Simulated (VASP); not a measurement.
Input of a VASP 6.6.1 run:

INCAR

```
SYSTEM = MoH
ALGO = Normal
EDIFF = 1E-7
ENCUT = 520
GGA = PE
ISIF = 2
ISMEAR = 0
LASPH = .TRUE.
LCHARG = .TRUE.
LELF = .TRUE.
LREAL = .FALSE.
LVHAR = .TRUE.
LWAVE = .FALSE.
NBANDS = 14
NELM = 100
PREC = Accurate
SIGMA = 0.1
```

The input KPOINTS:

```
k-points
0
G
  18 18 18
  0 0 0
```

File POSCAR:

```
MoH
1.0
    0.0000000000      2.0662265409      2.0662265409
    2.0662265409      0.0000000000      2.0662265409
    2.0662265409      2.0662265409      0.0000000000
Mo H
1 1
Direct
    0.0000000000      0.0000000000      0.0000000000
    0.5000000000      0.5000000000      0.5000000000
```

Potentials or basis: VASP PAW PBE potentials, release 64 (Mo_sv, H).

Run with:

```sh
$ cat potpaw_PBE.64/Mo_sv/POTCAR potpaw_PBE.64/H/POTCAR > POTCAR
$ mpirun -np 1 vasp_std > vasp.out
```

(1) Predict the pressure.

(2) Predict the band gap on the k mesh.

## Answers

(1) 0.4 GPa.

(2) none (metal or under the smearing width).

Timing: the PBE single point behind this (2 atoms in its input) took 24 s (wall time) on one MPI rank of Intel Xeon Platinum 8488C (Sapphire Rapids). The host was shared, so the time is rough.
